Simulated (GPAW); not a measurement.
# Pt (P-1) in GPAW: relaxation of cell and atoms with OLYP+D4

Aim: the relaxation of cell and atoms of Pt with OLYP+D4.

Everything below comes from runs of GPAW 26.7.0. Logs are shortened: lines on timing, memory, paths and dates and some standing lists are left out, and cuts for length are marked. The log counts tension as positive stress, the text compression.

## Step 1: The cell of the first run

The typed cell holds 1 atom: a = 2.743 Å, b = 2.761 Å, c = 2.721 Å, α = 109.34°, β = 109.59°, γ = 109.30°.

## Step 2: Relaxation of cell and atoms, OLYP+D4, target pressure -1 GPa, at which the enthalpy is minimised (cell sheared at random, sigma 0.01, atoms nudged by 0.01 Å)

run.py

```python
from ase import Atoms
from ase.calculators.mixing import SumCalculator
from ase.filters import FrechetCellFilter
from ase.io import write
from ase.optimize import FIRE
from ase.units import Bohr, GPa
from dftd4.ase import DFTD4
from gpaw import GPAW, PW, setup_paths
from gpaw.elf import elf_from_dft_calculation

setup_paths.insert(0, '.')

atoms = Atoms(['Pt'],
              cell=[[-1.5821724, 1.58498199, 1.58465529],
                    [1.60291519, -1.57977957, 1.60019566],
                    [1.56748235, 1.56508952, -1.57945287]],
              scaled_positions=[[0.0, 0.0, 0.0]],
              pbc=True)

calc = GPAW(mode=PW(600),
            xc='GGA_X_OPTX+GGA_C_LYP',
            kpts={'size': (10, 10, 10), 'gamma': True},
            occupations={'name': 'fermi-dirac', 'width': 0.05},
            nbands=17,
            convergence={'density': 1e-05, 'energy': 1e-05},
            eigensolver='davidson',
            maxiter=150,
            symmetry={'tolerance': 0.001},
            txt='gpaw.txt')
atoms.calc = SumCalculator([calc, DFTD4(method='olyp')])
opt = FIRE(FrechetCellFilter(atoms, scalar_pressure=-1 * GPa), trajectory='relax.traj', logfile='-')
done = opt.run(fmax=0.01, steps=60)
calc.write('gs.gpw')
write('result.traj', atoms)
print('Converged:', done)
print('Cell:', atoms.cell.cellpar().round(4))
print('Volume:', round(atoms.get_volume(), 4))
print(atoms.get_scaled_positions().round(5))

# fields on the real-space grid
write('density.cube', atoms, data=calc.get_pseudo_density() * Bohr**3)
write('potential.cube', atoms, data=calc.get_electrostatic_potential())
write('elf.cube', atoms, data=elf_from_dft_calculation(calc).data)
```

Potentials or basis: PAW data sets generated in the run's folder for this functional, pw.

Run with:

```bash
$ gpaw-setup -f GGA_X_OPTX+GGA_C_LYP Pt
$ OMP_NUM_THREADS=1 python run.py
```

gpaw.txt:

```text
__  _  _
 | _ |_)|_||  |
 |__||  | ||/\| - 26.7.0

Input parameters:
  mode=PW(ecut=600.0),
  convergence={'density': 1e-05, 'energy': 1e-05},
  eigensolver=Davidson(niter=2),
  kpts=MonkhorstPack(size=(10, 10, 10), gamma=True),
  maxiter=150,
  nbands=17,
  occupations=Occupations(name='fermi-dirac', width=0.05),
  symmetry=Symmetry(tolerance=0.001),
  xc=XC(name='GGA_X_OPTX+GGA_C_LYP')

Diagonalizing LCAO Hamiltonian
Converting LCAO to pw mode

       Pt

Atoms  # Å, Bohr magnetons
|   | symbol |        x |        y |        z |    initial magnetic moments |
|---|--------|----------|----------|----------|-----------------------------|
| 0 |     Pt | 0.000000 | 0.000000 | 0.000000 | ( 0.0000,  0.0000,  0.0000) |

Unit cell  # Å
| periodic |         x |         y |         z |  lengths |     angles |
|----------|-----------|-----------|-----------|----------|------------|
|      yes | -1.582172 |  1.584982 |  1.584655 | 2.743459 | 109.335331 |
|      yes |  1.602915 | -1.579780 |  1.600196 | 2.761461 | 109.588569 |
|      yes |  1.567482 |  1.565090 | -1.579453 | 2.720511 | 109.302318 |
[... 115 lines left out ...]
SCF iterations
|iter     | |      energy | eigst |  dens |
|---------|-|-------------|-------|-------|
|iter:   1| |   -5.661314 | +0.01 |       |
|iter:   2| |   -5.592461 | -2.29 | -1.21 |
|iter:   3| |   -5.319193 | -2.13 | -1.25 |
|iter:   4| |   -5.314176 | -3.40 | -2.12 |
|iter:   5| |   -5.315988 | -3.17 | -2.39 |
|iter:   6| |   -5.316043 | -4.50 | -3.51 |
|iter:   7| |   -5.316061c| -5.26 | -3.73 |
|iter:   8| |   -5.316062c| -6.58 | -4.33 |
|iter:   9| |   -5.316062c| -7.35 | -5.04c|
|iter:  10| |   -5.316062c| -8.72c| -5.85c|

Converged in 10 steps
Energy contributions relative to reference atoms: (reference = -500552.614369)

Energy contributions:
  Kinetic:         -11.145737
  Coulomb:           8.657021
  Zero:             -0.518072
  External:          0.000000
  Xc:               -2.305561
  Entropy:          -0.007427
  Spinorbit:         0.000000
  ----------------------------
  Free energy:      -5.319776
  Extrapolated:     -5.316062
[... 25 lines left out ...]
No gap
No difference between direct/indirect transitions

Stress tensor  # eV/Ang^3
|         x |         y |        z |
|-----------|-----------|----------|
|  0.027854 | -0.008261 | 0.011371 |
| -0.008261 |  0.031785 | 0.003552 |
|  0.011371 |  0.003552 | 0.023897 |

Forces  # eV/Ang
|       x |       y |       z |
|---------|---------|---------|
| 0.00000 | 0.00000 | 0.00000 |  # Pt   0
[... 1113 lines left out ...]
SCF iterations
|iter     | |      energy | eigst |  dens |
|---------|-|-------------|-------|-------|
|iter:   1| |   -5.278330 |       |       |
|iter:   2| |   -5.278330 | -7.67c| -4.03 |
|iter:   3| |   -5.278329c| -7.76c| -4.06 |
|iter:   4| |   -5.278329c| -9.04c| -4.55 |
|iter:   5| |   -5.278329c| -8.98c| -4.93 |
|iter:   6| |   -5.278329c|-10.22c| -5.97c|

Converged in 6 steps
Energy contributions relative to reference atoms: (reference = -500552.614369)

Energy contributions:
  Kinetic:          -2.695770
  Coulomb:           1.542583
  Zero:             -0.532538
  External:          0.000000
  Xc:               -3.589527
  Entropy:          -0.006156
  Spinorbit:         0.000000
  ----------------------------
  Free energy:      -5.281407
  Extrapolated:     -5.278329
[... 3377 lines left out ...]
K-points  # in reciprocal-cell coordinates
|     |                                coordinates |     weight |
|-----|--------------------------------------------|------------|
|   0 | (  0.00000000,   0.00000000,   0.00000000) | 0.00100000 |
|   1 | (  0.000
[... cut ...]
 # Pt   0

Interpolating wave functions to new cell

       Pt

Atoms  # Å, Bohr magnetons
|   | symbol |        x |        y |         z |    initial magnetic moments |
|---|--------|----------|----------|-----------|-----------------------------|
| 0 |     Pt | 0.000000 | 0.000000 | -0.000000 | ( 0.0000,  0.0000,  0.0000) |
[... 370 lines left out ...]
Stress tensor  # eV/Ang^3
|         x |         y |         z |
|-----------|-----------|-----------|
| -0.110363 |  0.000001 | -0.000019 |
|  0.000001 | -0.114662 | -0.000001 |
| -0.000019 | -0.000001 | -0.111472 |

Forces  # eV/Ang
|       x |        y |       z |
|---------|----------|---------|
| 0.00000 | -0.00000 | 0.00000 |  # Pt   0

Interpolating wave functions to new cell

       Pt
[... 772 lines left out ...]
Forces  # eV/Ang
|       x |       y |       z |
|---------|---------|---------|
| 0.00000 | 0.00000 | 0.00000 |  # Pt   0

Diagonalizing LCAO Hamiltonian
Converting LCAO to pw mode

       Pt

Atoms  # Å, Bohr magnetons
|   | symbol |        x |        y |         z |    initial magnetic moments |
|---|--------|----------|----------|-----------|-----------------------------|
| 0 |     Pt | 0.000000 | 0.000000 | -0.000000 | ( 0.0000,  0.0000,  0.0000) |
[... 8 lines left out ...]
Number of symmetries: 8
Symmetry operations  # r_c * U_cc + t_c -> r_c
|   | kind |            matrix            |
|---|------|------------------------------|
| 0 |  σ   |  1, 1, 1,  0, 0,-1,  0,-1, 0 |
| 1 |  E   |  1, 0, 0,  0, 1, 0,  0, 0, 1 |
| 2 |  C2  |  0, 1, 0,  1, 0, 0, -1,-1,-1 |
| 3 |  C2  |  0, 0, 1, -1,-1,-1,  1, 0, 0 |
| 4 |  σ   |  0, 0,-1,  1, 1, 1, -1, 0, 0 |
| 5 |  σ   |  0,-1, 0, -1, 0, 0,  1, 1, 1 |
| 6 |  i   | -1, 0, 0,  0,-1, 0,  0, 0,-1 |
| 7 |  C2  | -1,-1,-1,  0, 0, 1,  0, 1, 0 |

BZ-sampling:
  Number of BZ points: 1000
  Number of IBZ points: 171

  Monkhorst-Pack size: [10, 10, 10]
  Monkhorst-Pack shift: [0.05, 0.05, 0.05]
[... 101 lines left out ...]
SCF iterations
|iter     | |      energy | eigst |  dens |
|---------|-|-------------|-------|-------|
|iter:   1| |   -5.692686 | +0.13 |       |
|iter:   2| |   -5.627219 | -2.08 | -1.20 |
|iter:   3| |   -5.344697 | -2.14 | -1.25 |
|iter:   4| |   -5.340615 | -3.35 | -2.18 |
|iter:   5| |   -5.342249 | -3.16 | -2.43 |
|iter:   6| |   -5.342261 | -4.77 | -3.32 |
|iter:   7| |   -5.342278c| -5.42 | -3.78 |
|iter:   8| |   -5.342279c| -7.12 | -4.50 |
|iter:   9| |   -5.342279c| -7.75c| -5.44c|
[... 43 lines left out ...]
Stress tensor  # eV/Ang^3
|         x |         y |         z |
|-----------|-----------|-----------|
| -0.111824 |  0.000001 | -0.000000 |
|  0.000001 | -0.112873 | -0.000000 |
| -0.000000 | -0.000000 | -0.111805 |

Forces  # eV/Ang
|        x |       y |       z |
|----------|---------|---------|
| -0.00000 | 0.00000 | 0.00000 |  # Pt   0

Diagonalizing LCAO Hamiltonian
Converting LCAO to pw mode

       Pt

Atoms  # Å, Bohr magnetons
|   | symbol |        x |        y |         z |    initial magnetic moments |
|---|--------|----------|----------|-----------|-----------------------------|
| 0 |     Pt | 0.000000 | 0.000000 | -0.000000 | ( 0.0000,  0.0000,  0.0000) |
[... 124 lines left out ...]
SCF iterations
|iter     | |      energy | eigst |  dens |
|---------|-|-------------|-------|-------|
|iter:   1| |   -5.692597 | +0.13 |       |
|iter:   2| |   -5.627224 | -2.08 | -1.20 |
|iter:   3| |   -5.344794 | -2.14 | -1.25 |
|iter:   4| |   -5.340602 | -3.35 | -2.18 |
|iter:   5| |   -5.342236 | -3.16 | -2.43 |
|iter:   6| |   -5.342249 | -4.78 | -3.31 |
|iter:   7| |   -5.342265c| -5.42 | -3.77 |
|iter:   8| |   -5.342266c| -7.10 | -4.50 |
|iter:   9| |   -5.342266c| -7.75c| -5.43c|
[... 50 lines left out ...]
Forces  # eV/Ang
|       x |       y |       z |
|---------|---------|---------|
| 0.00000 | 0.00000 | 0.00000 |  # Pt   0

# Writing to gs.gpw (mode='')
```

Wall time 24 min (1 thread of Intel Xeon 6975P-C (Granite Rapids), shared host); peak memory 0.49 GiB.

Results:

```yaml
Free_energy: -7.0770 eV
Relaxed_volume: 14.48 Å³/atom
Relaxed_cell: a = 2.736 Å, b = 2.736 Å, c = 2.736 Å, α = 120.01°, β = 120.02°, γ = 89.97°
Space_group_after_relaxing_to_0.05_Å: Fm-3m (No. 225)
Energy_change_on_relaxing_the_enthalpy_is_what_falls: -183.5 meV/atom
Ionic_steps: 60
Pressure_after_relaxing: -1.0 GPa
Band_gap_on_the_k_mesh: none (metal or under the smearing width)
Dispersion_energy_per_atom: -1.729 eV
```

The path:
```
step  energy change (eV)  largest force (eV/Å)  pressure (GPa)  volume (Å³)
   1              0.0000                0.0000          -20.24        15.90
   3             -0.0653                0.0000           15.57        13.90
   5             -0.0922                0.0000            5.20        14.32
   7             -0.0956                0.0000           -1.76        14.66
   9             -0.0958                0.0000           -1.58        14.65
  11             -0.0962                0.0000           -1.30        14.63
  13             -0.0966                0.0000           -0.99        14.62
  15             -0.0971                0.0000           -0.71        14.60
  17             -0.0978                0.0000           -0.61        14.59
  19             -0.0988                0.0000           -0.83        14.60
  21             -0.1002                0.0000           -1.23        14.62
  23             -0.1026                0.0000           -1.22        14.62
  25             -0.1065                0.0000           -0.76        14.60
  27             -0.1184                0.0000           -1.10        14.60
  29             -0.1519                0.0000           -1.10        14.58
  31             -0.1603                0.0000           -0.40        14.56
  33             -0.1614                0.0000           -1.57        14.61
  35             -0.1629                0.0000           -1.75        14.60
  37             -0.1647                0.0000           -0.69        14.53
  39             -0.1669                0.0000           -0.44        14.50
  41             -0.1719                0.0000           -1.68        14.55
  43             -0.1824                0.0000           -0.53        14.46
  45             -0.1822                0.0000           -0.63        14.47
  47             -0.1828                0.0000           -1.24        14.49
  49             -0.1833                0.0000           -1.31        14.50
  51             -0.1834                0.0000           -1.00        14.48
  53             -0.1834                0.0000           -1.00        14.48
  55             -0.1834                0.0000           -1.00        14.48
  57             -0.1835                0.0000           -1.00        14.48
  59             -0.1835                0.0000           -1.00        14.48
  60             -0.1835                0.0000           -1.00        14.48
```

Final structure:
```
CELL_PARAMETERS angstrom
-1.37194 1.36661 1.93293
1.36347 -1.36874 1.93742
1.37200 1.36870 -1.93141
ATOMIC_POSITIONS crystal
Pt 0.00000 0.00000 0.00000
```

Caveat: the real-space grid changes only in steps as the cell moves; pairwise dispersion overbinds metals, which lowers pressure and volume.
